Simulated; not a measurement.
**Al2O3 with Hf replacing Al: Gradients around a point defect**

Defect: Hf replacing Al, cell charge +1, 40 atoms; a supercell of Al2O3 (corundum type, R-3c) built from a measured structure from the Crystallography Open Database (COD), with the ions relaxed around the defect (PBE).

Space group R3:H (No. 146); a = 9.5210, c = 12.9956 Å, γ = 120.00°.

| site | Wyckoff | site symmetry | x | y | z |
| --- | --- | --- | --- | --- | --- |
| Hf | 3a | 3. | 0.0000 | 0.0000 | 0.3628 |
| Al2 | 9b | 1 | 0.1657 | 0.8341 | 0.6864 |
| Al5 | 3a | 3. | 0.0000 | 0.0000 | 0.1443 |
| Al6 | 9b | 1 | 0.1694 | 0.8284 | 0.4839 |
| Al9 | 3a | 3. | 0.0000 | 0.0000 | 0.6477 |
| Al10 | 9b | 1 | 0.8285 | 0.1724 | 0.3134 |
| Al13 | 3a | 3. | 0.0000 | 0.0000 | 0.8502 |
| Al14 | 9b | 1 | 0.8329 | 0.1693 | 0.5197 |
| O17 | 9b | 1 | 0.8213 | 0.9874 | 0.5809 |
| O18 | 9b | 1 | 0.3176 | 0.4875 | 0.5828 |
| O19 | 9b | 1 | 0.1606 | 0.1543 | 0.2467 |
| O20 | 9b | 1 | 0.3200 | 0.9860 | 0.5847 |
| O29 | 9b | 1 | 0.1975 | 0.0123 | 0.4189 |
| O30 | 9b | 1 | 0.6783 | 0.5099 | 0.4161 |
| O31 | 9b | 1 | 0.8474 | 0.8493 | 0.7500 |
| O32 | 9b | 1 | 0.6825 | 0.0130 | 0.4149 |

One atom of each set is listed; the run and its k-mesh use a cell of 40 atoms with edges of 7.00, 7.00, 7.00 Å.

Method: Kohn–Sham DFT, PBE, plane waves and PAW, scalar-relativistic, 420 eV cutoff, Γ-centred 3×3×3 k-points, Fermi–Dirac smearing 0.01 eV, cell charge +1.

V_zz is the principal component of the electric field gradient with the largest magnitude, η = (V_xx − V_yy)/V_zz and C_Q = eQV_zz/h.

Moments used: Q(177Hf) = 3365 mb; Q(17O) = -25.58 mb; Q(27Al) = 146.6 mb.

The last gradient column comes from a run on the pure host: its own cell of 10 atoms at the same lattice, PBE, 7×7×7 k-points, ions relaxed with PBE. Small differences can come from the two k-meshes. Its pressure is 7 GPa.

(1) List the sites by distance from the defect with their parameters.

Answers

(1) The run is not spin-polarised.

```json
{"site": "Hf", "atoms alike": "1", "distance (Å)": "0.00", "to the next image (Å)": "7.00", "V_zz (10²¹ V/m²)": "22.5", "η": "0.00", "C_Q (MHz)": "1834", "V_zz (η) in the pure host": "Al 0.56 (0.00)"}
{"site": "O29", "atoms alike": "3", "distance (Å)": "1.97", "to the next image (Å)": "5.35", "V_zz (10²¹ V/m²)": "-3.85", "η": "0.78", "C_Q (MHz)": "2.38", "V_zz (η) in the pure host": "-3.88 (0.51)"}
{"site": "O19", "atoms alike": "3", "distance (Å)": "2.13", "to the next image (Å)": "5.14", "V_zz (10²¹ V/m²)": "-4.22", "η": "0.56", "C_Q (MHz)": "2.61", "V_zz (η) in the pure host": "-3.88 (0.51)"}
{"site": "Al5", "atoms alike": "1", "distance (Å)": "2.84", "to the next image (Å)": "5.70", "V_zz (10²¹ V/m²)": "1.17", "η": "0.00", "C_Q (MHz)": "4.16", "V_zz (η) in the pure host": "0.56 (0.00)"}
{"site": "Al10", "atoms alike": "3", "distance (Å)": "2.91", "to the next image (Å)": "5.64", "V_zz (10²¹ V/m²)": "-0.85", "η": "0.50", "C_Q (MHz)": "-3.03", "V_zz (η) in the pure host": "0.56 (0.00)"}
{"site": "O32", "atoms alike": "3", "distance (Å)": "3.16", "to the next image (Å)": "4.81", "V_zz (10²¹ V/m²)": "-3.99", "η": "0.45", "C_Q (MHz)": "2.47", "V_zz (η) in the pure host": "-3.88 (0.51)"}
{"site": "O18", "atoms alike": "3", "distance (Å)": "4.50", "to the next image (Å)": "4.98", "V_zz (10²¹ V/m²)": "-3.90", "η": "0.48", "C_Q (MHz)": "2.41", "V_zz (η) in the pure host": "-3.88 (0.51)"}
{"site": "Al13", "atoms alike": "1", "distance (Å)": "5.85", "to the next image (Å)": "5.85", "V_zz (10²¹ V/m²)": "0.34", "η": "0.00", "C_Q (MHz)": "1.21", "V_zz (η) in the pure host": "0.56 (0.00)"}
```

The nearest sites are listed, then the nearest (where missing) and the farthest of each element: 8 of 16 sites, with |V_zz| up to 3.60 on the others.

Against the pure host, among the host's own atoms, the gradient tensor moves most on O29 at 1.97 Å, by 3.76 along its most changed direction (V_zz from -3.88 to -3.85); on Al13, the farthest listed (5.85 Å), it moves by 0.22. On Al10 the largest value lies along another axis than in the host, so the two V_zz can't be compared directly.

The impurity has 6 O at 1.97–2.13 Å.

The defect repeats with the cell of 40 atoms, so it feels its images. O18 and Al13 lie about as near to a second image as to the first, so V_zz and η there (zeros too) aren't those beside a lone defect. The relaxation keeps the site symmetry 3 of the start, so the impurity can move only along its axis; a start off the site could end lower. A uniform background compensates the cell's charge. Without spin–orbit coupling the gradients at and beside Hf can be off by some per cent, at some sites by more. The cell keeps the host's lattice, and with the defect in it the PBE pressure is 17 GPa (in a charged cell this depends on the convention for the mean potential).

Of two timed runs behind this (inputs of 10 to 40 atoms), the shorter needed 36 s of wall time and the longer 2.7 min, on one thread of Arm Neoverse N1 or Arm Neoverse V2. Launch command: `dft run input.yaml --threads 1 --pin off --max-ram 3072MiB --backend cpu --events-out ev --progress --plain --runs-dir out`. The machines were shared, and the program was a development build.
